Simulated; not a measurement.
Here is a calculation.

input

```
crystal:
  lattice:
    - [0.0, 2.282137, 2.282137]
    - [2.282137, 0.0, 2.282137]
    - [2.282137, 2.282137, 0.0]
  atoms:
    - { symbol: Ru, position: [0.0, 0.0, 0.0] }
    - { symbol: "N", position: [0.25, 0.25, 0.25] }
hamiltonian:
  xc:
    exchange: hjs_pbesol
    correlation: pbesol
    exx: { coeff: 0.25, omega: 0.207 }
  pseudopotentials: { kind: paw }
kpoints:
  mp_grid: { grid: [5, 5, 5] }
scf:
  occupations: { method: fermi_dirac, width: 0.05 }
output:
  forces: true
  stress: true
  eigenvalues: true
relax:
  f_tol: 0.01
  max_steps: 40
  cell: { stress_tol: 0.05 }
```

(1) Predict the relaxed volume.

(2) Predict the band gap on the k mesh.

Results:

(1) 11.15 Å³/atom.

(2) none (metal or under the smearing width).

Caveat: the k mesh is coarse (spacing up to 0.48 Å⁻¹), so the values aren't converged, least of all with exact exchange; the pressure holds a Pulay correction of +0.4 GPa for the finite cutoff; the PAW data sets come from PBE, with cores solved anew for the run's functional, which leaves a small shift of forces and pressure.

The HSEsol cell relaxation behind this (2 atoms in its input) took 2.8 min of wall time on one NVIDIA H100 GPU, with 2 threads of AMD EPYC 7R13 (Zen 3). The host was shared, so the time is rough. The program was a development build.
